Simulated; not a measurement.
## MgO2 (R-3m), one atom moved over a plane

The calculation used DFT PBEsol, scalar-relativistic, plane waves, PAW. The runs took a 420 eV cutoff, a Γ-centred 12×12×12 mesh and Gaussian smearing (0.05 eV). No spin polarisation. Energies are free energies at this smearing, counted from the undisturbed cell; pressure is positive in compression.

The undisturbed cell (as given, not relaxed at this level; it stands at -4.8 GPa, and it needn't be the usual structure):

```xyz
3
Lattice="1.6048 0.9265 3.4940 -1.6048 0.9265 3.4940 0.0000 -1.8530 3.4940" Properties=species:S:1:pos:R:3 pbc="T T T"
Mg    0.0000    0.0000    0.0000
O     0.0000    0.0000    4.4945
O     0.0000    0.0000    5.9874
```

Atom 1 (Mg) is moved by p along (1.000, 0.000, 0.000) and q along (0.000, 0.000, 1.000) (Å), all else fixed. Points are written (p, q).

Energy above the undisturbed cell in eV/cell (a dash: not computed):

```
 p \ q  -0.200  -0.100  0.000  0.100  0.200
-0.200    0.30    0.19      ?   0.19   0.30
-0.100    0.17    0.07   0.04   0.07   0.17
 0.000       ?    0.03   0.00   0.03      ?
 0.100    0.17    0.07   0.04   0.07   0.17
 0.200    0.30    0.19      ?   0.19   0.30
```

**Question.** Fill in the withheld energies.

**Answer.** (-0.200, 0.000): 0.15; (0.000, -0.200): 0.12; (0.000, 0.200): 0.12; (0.200, 0.000): 0.15.

Timing: 9 of the runs behind this (PBEsol single point; inputs of 3 atoms) took 3.6 to 31 s of wall time each (median 14 s), on one thread of Arm Neoverse V2 or Intel Xeon at 2.7 GHz. Launch command: `dft run input.yaml --threads 1 --pin off --max-ram 2560MiB --backend cpu --events-out ev --progress --plain --runs-dir out`. The hosts were shared, so the times are rough. The program was a development build.
